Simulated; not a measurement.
NaBi:

```
Bi Na
1.0
     3.40520    0.00000    0.00000
     0.00000    3.40520    0.00000
     0.00000    0.00000    4.86714
Bi Na
1 1
Cartesian
  0.0000 0.0000 0.0000
  1.7026 1.7026 2.4336
```

The cell is a database's computed one.

Base run:

| Quantity | Value |
| --- | --- |
| Program | unnamed code |
| Functional | LDA |
| Potentials or basis | built-in PAW |
| Cutoff | 420 eV (not typed: the program's choice for these potentials) |
| k mesh | 6 × 6 × 5 |
| Occupations | fermi-dirac, width 0.05 eV |
| Spin | spin-orbit coupling, no magnetisation |

Its results: band gap on the k mesh none (metal or under the smearing width); pressure -1.2 GPa.

Task: The run is repeated on the same cell with these changes: functional from LDA to PBE. What comes out?

Result: Band gap on the k mesh none (metal or under the smearing width); pressure 1.6 GPa.

PBE binds less tightly than LDA, so the same cell stands under more pressure.

Caveats: the PAW data sets come from PBE, with cores solved anew for the run's functional, which leaves a small shift of forces and pressure (some runs).

Wall times with 2 atoms in the input: LDA band structure with spin-orbit coupling, 15 s; PBE band structure with spin-orbit coupling, 16 s. They ran on 2 threads of Arm Neoverse V1. This isn't a like-for-like benchmark. The hosts were shared, and the program was a development build.
